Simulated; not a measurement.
# ZrTiN2 (P4/mmm): equation of state

Aim: energy against volume of ZrTiN2 in PBEsol, for its equilibrium volume and stiffness.

Program: an electronic-structure code. These are calculated values, not measurements. Logs are shortened: lines on timing, memory, paths and dates and some standing lists are left out, and cuts for length are marked.

## (1) The crystal as given

The structure is tetragonal, space group P4/mmm (No. 123). The conventional cell has a = 3.159 Å, b = 3.159 Å, c = 4.460 Å, α = 90.00°, β = 90.00°, γ = 90.00°. Zr (site symmetry 4/mmm) is surrounded by 6 N at 2.23 Å. Ti (site symmetry 4/mmm) has 6 N at 2.23 Å as nearest neighbours. N (site symmetry 4/mmm) has 2 Ti at 2.23 Å and 4 Zr at 2.23 Å as nearest neighbours. N (site symmetry 4/mmm) has 2 Zr at 2.23 Å and 4 Ti at 2.23 Å as nearest neighbours.

The cell comes from a database or a generator and needn't be the stable form of this composition.

## (2) Single point, PBEsol, 10.46 Å³/atom (volume scaled by 0.94)

input.yaml reads:

```yaml
crystal:
  lattice:
    - [3.0942607638, 0.0, 0.0]
    - [0.0, 3.0942607638, 0.0]
    - [0.0, 0.0, 4.3686239244]
  atoms:
    - { symbol: Zr, position: [0.0, 0.0, 0.0] }
    - { symbol: Ti, position: [0.5, 0.5, 0.5] }
    - { symbol: "N", position: [0.5, 0.5, 0.0] }
    - { symbol: "N", position: [0.0, 0.0, 0.5] }
hamiltonian:
  xc: pbesol
  pseudopotentials: { kind: paw }
kpoints:
  mp_grid: { grid: [8, 8, 6] }
scf:
  occupations: { method: fermi_dirac, width: 0.05 }
output:
  forces: true
  stress: true
  eigenvalues: true
  write_density: true
  write_potential: true
  elf: true
  volumetric_format: npy
```

Potentials or basis: built-in PAW.

On the command line:

```bash
> dft run input.yaml --threads 2 --pin off --max-ram 5632MiB --backend cpu --events-out ev --progress --plain --runs-dir out
```

Standard output:

```text
Warning: RAYON_NUM_THREADS=2 ignored (pool sized by the plan → 2); use --threads N
Engine: dft, x86_64-unknown-linux-gnu
Pseudopotentials: kind: paw
Pseudopotential: Zr, paw, valence charge 12, recommended cutoff 420 eV (normal), Zr.paw
Pseudopotential: Ti, paw, valence charge 12, recommended cutoff 420 eV (normal), Ti.paw
Pseudopotential: N, paw, valence charge 5, recommended cutoff 420 eV (normal), N.paw
Functional definition: PBEsol
  exchange = pbesol_x
  correlation = pbesol_c
Crystal: 4 atoms, lattice volume = 41.827 Å³
Basis set: ecut = 420 eV, 823 PW (Γ), exchange–correlation on 48×48×60 points (8 copies of the dense FFT grid, shifted against one another)
Bands: 21, of which v1, the nominal top of the filled ones, is band 17 counted from 1 (16 counted from 0)
Symmetry: 16 space group operations
Space group: P4/mmm (ITA 123), of the structure as read, at distance tolerance 3.5e-5 Å
k-points: 60 of 384
Non-local potential: Zr, projectors of the file, l = 0: 3, l = 1: 2, l = 2: 2, l = 3: 2
Non-local potential: Ti, projectors of the file, l = 0: 3, l = 1: 2, l = 2: 3, l = 3: 1
Non-local potential: N, projectors of the file, l = 0: 2, l = 1: 2, l = 2: 1
PAW form: soft (Blöchl's): semilocal exchange-correlation on the pseudo side does not see the compensation charge
PAW frozen core: Zr, regenerated for the run's functional, and the local potential with it (the file was generated under x = pbe(κ = 0.804, μ = 0.2195149727645171), c = pbe(β = 0.06672455060314922))
PAW frozen core: Ti, regenerated for the run's functional, and the local potential with it (the file was generated under x = pbe(κ = 0.804, μ = 0.2195149727645171), c = pbe(β = 0.06672455060314922))
PAW frozen core: N, regenerated for the run's functional, and the local potential with it (the file was generated under x = pbe(κ = 0.804, μ = 0.2195149727645171), c = pbe(β = 0.06672455060314922))
PAW one-centre angular grid: Zr, 590 points (default); XC on 64 Gauss nodes
PAW one-centre angular grid: Ti, 590 points (default); XC on 64 Gauss nodes
PAW one-centre angular grid: N, 110 points (default); XC on 64 Gauss nodes
Initial density: superposition of atomic densities (neutral atoms: chi_scale 0, normalization atom), corrected by the library's trained network
Initial wavefunctions: pseudopotential atomic-orbital guess
Functional: x = pbesol(κ = 0.804, μ = 0.12345679012345678), c = pbesol(β = 0.046)
SCF iter   1: F=—  HF=-7366.855360 eV  |F-HF|=—  |Δ(HF+E_count)|=         —  Δρ=1.41e-2  dr2=8.91e-2  ethr=1.77e-3  ⟨swp⟩=4.8  Hψ=5452  notcnv=0
preconditioner: auto → Kerker (q_TF=auto, 2.636 Å⁻¹)  [metal: Δε(μ)=0.046 eV  Ē_g=13.690 eV  σ=0.050 eV  W_gap=0.22  n_scr=14 (ndim 8)  ℏωp=28.1 eV  f_vac=0.000  D(μ)=2.58/eV (n_scr^D=28)]
SCF iter   2: F=—  HF=-7366.835030 eV  |F-HF|=—  |Δ(HF+E_count)|=   2.03e-2  Δρ=4.57e-3  dr2=1.10e-2  ethr=2.62e-4  ⟨swp⟩=2.1  Hψ=2023  notcnv=0  defer=1
SCF iter   3: F=—  HF=-7366.832595 eV  |F-HF|=—  |Δ(HF+E_count)|=   2.44e-3  Δρ=9.94e-4  dr2=4.08e-4  ethr=3.22e-5  ⟨swp⟩=2.0  Hψ=1947  notcnv=0  defer=1
SCF iter   4: F=—  HF=-7366.832543 eV  |F-HF|=—  |Δ(HF+E_count)|=   5.15e-5  Δρ=1.43e-4  dr2=9.88e-6  ethr=1.20e-6  ⟨swp⟩=2.3  Hψ=1664  notcnv=0  defer=1
SCF iter   5: F=—  HF=-7366.832551 eV  |F-HF|=—  |Δ(HF+E_count)|=   7.91e-6  Δρ=5.10e-5  dr2=1.17e-6  ethr=2.91e-8  ⟨swp⟩=2.2  Hψ=1903  notcnv=0  defer=1
SCF iter   6: F=—  HF=-7366.832551 eV  |F-HF|=—  |Δ(HF+E_count)|=   2.81e-7  Δρ=1.26e-5  dr2=1.37e-7  ethr=3.43e-9  ⟨swp⟩=2.6  Hψ=2131  notcnv=0  defer=1
SCF iter   7: F=-7366.832551 eV  HF=-7366.832551 eV  |F-HF|=2.97e-9  |Δ(HF+E_count)|=   2.40e-8  Δρ=3.32e-6  dr2=5.47e-9  ethr=2.94e-10  ⟨swp⟩=7.4  Hψ=7037  notcnv=0
SCF 1 converged in 7 iterations: F = -7366.832551 eV  dr2 = 5.47e-9
SCF converged after 7 iterations
Free energy (F): -7366.832551 eV
Harris-Foulkes:  -7366.832551 eV  (|F-HF|=2.97e-9)
Internal energy: -7366.812362 eV  (E = F + TS)
E sigma→0 (E₀):  -7366.822456 eV
Entropy (-TS):   -0.020189 eV (-5.047 meV/atom)
Fermi energy:    17.811903 eV
--- Per-component energies (eV) ---
  E_band       = -98.724832
  E_kinetic    = 878.186132
  E_local      = -1391.733669  (includes V_loc(G=0)·N_el)
  E_nonlocal   = 178.086400
  E_hartree    = 498.648292
  E_xc         = -382.423738
  E_vxc        = -472.191585  (∫ρ·V_xc dr)
  E_paw        = -4166.243695  (= ΣΔE_a)
  E_vpaw       = -288.367940  (= ΣTr[D̂ρ^β])
  E_aug_tail   = 0.000320  (compensation charges beyond the density's cutoff)
  E_ewald      = -2981.693706
  E_core_change = 0.361302  (= ΣΔE_core)
  E_smearing   = -0.020189  (= −TS)
  E_closure    = 0.000000  (closes the sum)
  Σ components = -7366.832551   (vs F -7366.832551, Δ=0.00e0)
--- Forces (eV/Å), atoms counted from 1 ---
  atom   1  Zr     0.00000000     0.00000000     0.00000000
  atom   2  Ti     0.00000000    -0.00000000     0.00000000
  atom   3  N      0.00000000     0.00000000     0.00000000
  atom   4  N     -0.00000000    -0.00000000     0.00000000
  max |Σ_I F_I| component: 3.33e-29 eV/Å
--- Stress (GPa, compression-positive) ---
        6.292437       0.000000       0.000000
        0.000000       6.292437       0.000000
        0.000000       0.000000       7.065151
  P = ⅓ Tr σ = 6.5500 GPa (65.500 kbar)
--- Band table (eV; the first three rows and the last of 60) ---
  k-point 0: bands = ["-39.7337", "-31.1070", "-16.1610", "-16.0259", "-16.0259", "-9.4260", "-8.9965", "-8.9965", "1.1745", "2.0322", "12.7639", "14.4112", "14.7012", "14.7012", "15.4594", "15.4594", "15.5344", "17.2900", "17.2900", "17.3293", "18.5677"]
  k-point 1: bands = ["-39.7335", "-31.1072", "-16.1601", "-16.0253", "-16.0253", "-9.4677", "-8.9972", "-8.9972", "1.3668", "2.1464", "12.4017", "14.3234", "14.5536", "14.6311", "14.6311", "15.1383", "15.1383", "17.0638", "17.8439", "17.8439", "18.6083"]
  k-point 2: bands = ["-39.7332", "-31.1076", "-16.1582", "-16.0242", "-16.0242", "-9.5490", "-8.9985", "-8.9985", "1.7511", "2.4224", "11.7682", "12.6328", "14.4771", "14.4771", "14.7512", "14.7512", "14.9585", "16.4289", "18.6961", "18.8017", "18.8017"]
  k-point 59: bands = ["-39.6882", "-30.9329", "-16.2269", "-16.2269", "-16.1133", "-9.7420", "-9.7420", "-9.3708", "2.1106", "3.2568", "12.0489", "12.0489", "12.3074", "12.3585", "13.5331", "13.5331", "18.4169", "18.4169", "19.5898", "19.5898", "19.9428"]
```

It took 3.5 s on 2 threads of AMD EPYC 7R43 (Zen 3), shared host; peak memory 0.42 GiB.

Results:

- Free energy: -7366.8326 eV
- Pressure: 6.6 GPa
- Band gap on the k mesh: none (metal or under the smearing width)

Caveat: the pressure holds a Pulay correction of +0.5 GPa for the finite cutoff; the PAW data sets come from PBE, with cores solved anew for the run's functional, which leaves a small shift of forces and pressure.

## (3) Single point, PBEsol, 10.68 Å³/atom (volume scaled by 0.96)

input.yaml: that of step 2 with these lines changed.

```diff
@@ -2,5 +2,5 @@
   lattice:
-    - [3.0942607638, 0.0, 0.0]
-    - [0.0, 3.0942607638, 0.0]
-    - [0.0, 0.0, 4.3686239244]
+    - [3.1160520505, 0.0, 0.0]
+    - [0.0, 3.1160520505, 0.0]
+    - [0.0, 0.0, 4.3993898952]
   atoms:
@@ -21,5 +21 @@
   eigenvalues: true
-  write_density: true
-  write_potential: true
-  elf: true
-  volumetric_format: npy
```

Potentials or basis: built-in PAW.

On the command line:

```bash
> dft run input.yaml --threads 2 --pin off --max-ram 5632MiB --backend cpu --events-out ev --progress --plain --runs-dir out
```

It took 3.7 s on 2 threads of AMD EPYC 7R43 (Zen 3), shared host; peak memory 0.42 GiB.

The run converged. Its results:

- Free energy: -7366.8517 eV
- Pressure: 0.4 GPa
- Band gap on the k mesh: none (metal or under the smearing width)

Caveat: the pressure holds a Pulay correction of +0.5 GPa for the finite cutoff; the PAW data sets come from PBE, with cores solved anew for the run's functional, which leaves a small shift of forces and pressure.

## (4) Single point, PBEsol, 10.90 Å³/atom (volume scaled by 0.98)

input.yaml: that of step 3 with these lines changed.

```diff
@@ -2,5 +2,5 @@
   lattice:
-    - [3.1160520505, 0.0, 0.0]
-    - [0.0, 3.1160520505, 0.0]
-    - [0.0, 0.0, 4.3993898952]
+    - [3.1375427438, 0.0, 0.0]
+    - [0.0, 3.1375427438, 0.0]
+    - [0.0, 0.0, 4.429731474]
   atoms:
```

On the command line:

```bash
> dft run input.yaml --threads 2 --pin off --max-ram 5632MiB --backend cpu --events-out ev --progress --plain --runs-dir out
```

Run time: 3.3 s. Hardware: 2 threads of AMD EPYC 7R43 (Zen 3), shared host; peak memory 0.41 GiB.

The run converged. Its results:

| Quantity | Value |
| --- | --- |
| Free energy | -7366.8386 eV |
| Pressure | -5.0 GPa |
| Band gap on the k mesh | none (metal or under the smearing width) |

Caveat: the pressure holds a Pulay correction of +0.4 GPa for the finite cutoff; the PAW data sets come from PBE, with cores solved anew for the run's functional, which leaves a small shift of forces and pressure.

## (5) Single point, PBEsol, 11.12 Å³/atom

input.yaml: that of step 4 with these lines changed.

```diff
@@ -2,5 +2,5 @@
   lattice:
-    - [3.1375427438, 0.0, 0.0]
-    - [0.0, 3.1375427438, 0.0]
-    - [0.0, 0.0, 4.429731474]
+    - [3.158743, 0.0, 0.0]
+    - [0.0, 3.158743, 0.0]
+    - [0.0, 0.0, 4.459663]
   atoms:
```

On the command line:

```bash
> dft run input.yaml --threads 2 --pin off --max-ram 5632MiB --backend cpu --events-out ev --progress --plain --runs-dir out
```

Run time: 2.5 s. Hardware: 2 threads of AMD EPYC 7R43 (Zen 3), shared host; peak memory 0.41 GiB.

The run converged. Its results:

```
Free energy            : -7366.7968 eV
Pressure               : -9.9 GPa
Band gap on the k mesh : none (metal or under the smearing width)
```

Caveat: the pressure holds a Pulay correction of +0.4 GPa for the finite cutoff; the PAW data sets come from PBE, with cores solved anew for the run's functional, which leaves a small shift of forces and pressure.

## (6) Single point, PBEsol, 11.35 Å³/atom (volume scaled by 1.02)

input.yaml: that of step 5 with these lines changed.

```diff
@@ -2,5 +2,5 @@
   lattice:
-    - [3.158743, 0.0, 0.0]
-    - [0.0, 3.158743, 0.0]
-    - [0.0, 0.0, 4.459663]
+    - [3.1796624375, 0.0, 0.0]
+    - [0.0, 3.1796624375, 0.0]
+    - [0.0, 0.0, 4.4891980528]
   atoms:
```

Potentials or basis: built-in PAW.

On the command line:

```bash
> dft run input.yaml --threads 2 --pin off --max-ram 5632MiB --backend cpu --events-out ev --progress --plain --runs-dir out
```

Run time: 3.2 s. Hardware: 2 threads of AMD EPYC 7R43 (Zen 3), shared host; peak memory 0.41 GiB.

The run converged. Its results:

```yaml
Free_energy: -7366.7290 eV
Pressure: -14.3 GPa
Band_gap_on_the_k_mesh: none (metal or under the smearing width)
```

Caveat: the pressure holds a Pulay correction of +0.4 GPa for the finite cutoff; the PAW data sets come from PBE, with cores solved anew for the run's functional, which leaves a small shift of forces and pressure.

## (7) Single point, PBEsol, 11.57 Å³/atom (volume scaled by 1.04)

input.yaml: that of step 6 with these lines changed.

```diff
@@ -2,5 +2,5 @@
   lattice:
-    - [3.1796624375, 0.0, 0.0]
-    - [0.0, 3.1796624375, 0.0]
-    - [0.0, 0.0, 4.4891980528]
+    - [3.2003101747, 0.0, 0.0]
+    - [0.0, 3.2003101747, 0.0]
+    - [0.0, 0.0, 4.5183495063]
   atoms:
@@ -21 +21,5 @@
   eigenvalues: true
+  write_density: true
+  write_potential: true
+  elf: true
+  volumetric_format: npy
```

On the command line:

```bash
> dft run input.yaml --threads 2 --pin off --max-ram 5632MiB --backend cpu --events-out ev --progress --plain --runs-dir out
```

Run time: 5.2 s. Hardware: 2 threads of AMD EPYC 7R43 (Zen 3), shared host; peak memory 0.42 GiB.

The run converged. Its results:

```
Free energy            : -7366.6382 eV
Pressure               : -18.3 GPa
Band gap on the k mesh : none (metal or under the smearing width)
```

Caveat: the pressure holds a Pulay correction of +0.4 GPa for the finite cutoff; the PAW data sets come from PBE, with cores solved anew for the run's functional, which leaves a small shift of forces and pressure.

## (8) Single point, PBEsol, 11.79 Å³/atom (volume scaled by 1.06)

input.yaml: that of step 7 with these lines changed.

```diff
@@ -2,5 +2,5 @@
   lattice:
-    - [3.2003101747, 0.0, 0.0]
-    - [0.0, 3.2003101747, 0.0]
-    - [0.0, 0.0, 4.5183495063]
+    - [3.2206948655, 0.0, 0.0]
+    - [0.0, 3.2206948655, 0.0]
+    - [0.0, 0.0, 4.5471295785]
   atoms:
@@ -21,5 +21 @@
   eigenvalues: true
-  write_density: true
-  write_potential: true
-  elf: true
-  volumetric_format: npy
```

On the command line:

```bash
> dft run input.yaml --threads 2 --pin off --max-ram 5632MiB --backend cpu --events-out ev --progress --plain --runs-dir out
```

It took 4.2 s on 2 threads of AMD EPYC 7R43 (Zen 3), shared host; peak memory 0.42 GiB.

It converged, with:

- Free energy: -7366.5265 eV
- Pressure: -21.8 GPa
- Band gap on the k mesh: none (metal or under the smearing width)

Caveat: the pressure holds a Pulay correction of +0.4 GPa for the finite cutoff; the PAW data sets come from PBE, with cores solved anew for the run's functional, which leaves a small shift of forces and pressure.

## (9) Equation of state, PBEsol

Potentials or basis: built-in PAW.

This step only gathers the single runs of the series.

What came out:

* Equilibrium volume: 10.70 Å³/atom
* Bulk modulus at fixed shape and positions: 276 GPa
* Pressure derivative of the bulk modulus: 4.3

Energy against volume, from the lowest point:
```csv
volume (Å³/atom),energy (meV/atom)
10.457,4.78
10.679,0.00
10.902,3.27
11.124,13.72
11.347,30.66
11.569,53.38
11.792,81.28
```

Caveat: the cell was scaled at fixed shape and fractional positions, which overstates the stiffness of a crystal with free parameters, most of all of layers and chains.
